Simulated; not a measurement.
**All-electron card of Ba₂NF**

```
CELL_PARAMETERS angstrom
2.01082 1.16095 6.67510
-2.01082 1.16095 6.67510
0.00000 -2.32190 6.67510
ATOMIC_POSITIONS crystal
Ba 0.75764 0.75764 0.75764
Ba 0.24236 0.24236 0.24236
N 0.50000 0.50000 0.50000
F 0.00000 0.00000 0.00000
```

Atom numbers follow the list: Ba1, Ba2, N3, F4.

The cell is the one relaxed in the Materials Project (mp-1018096), not relaxed further here; entries there can be hypothetical.

No spin–orbit coupling, which matters for the heavy atoms here.

Methods: DFT, r2SCAN, all-electron LAPW, scalar-relativistic; DFT, r2SCAN, PAW with the program's default frozen-core files, scalar-relativistic.

For LAPW: a Γ-centred 8×8×8 k mesh, Fermi–Dirac smearing of 0.02 eV, basis error target 0.5 meV/atom, no spin polarisation. PAW takes a cutoff of 500 eV at this cell (files made with PBE, cores remade for this functional). The runs share mesh, smearing and spin set-up. Values come from LAPW unless marked.

```json
{"Bader charges (from the PAW run)": "Ba1 +1.38, N3 -1.86, F4 -0.90 e", "Löwdin charges (with 0.79 e of the cell spilling out of the atomic basis, so their sizes and signs hang on that basis)": "Ba1 1.67, N3 -1.76, F4 -0.79 e", "Pressure at this cell": "-11.2 kbar", "Largest force": "0.122 eV/Å on Ba1", "Volume per atom": "23.37 Å³"}
```

Problem. Predict this quantity. Band gap.

Solution. 1.23 eV, direct at F (0.5, 0, 0.5).

Problem. Stress xx, yy, zz (compression positive): what does the calculation give?

Solution. -1.10, -1.10, -1.17 GPa.

Time and hardware: of two timed runs behind this (inputs of 4 atoms), the shorter took 57 s of wall time and the longer 78 s, on one thread (processor not recorded). Launch command: `dft run input.yaml --threads 1 --pin off --max-ram 3072MiB --backend cpu --events-out ev --progress --plain --runs-dir out`. The program was a development build.
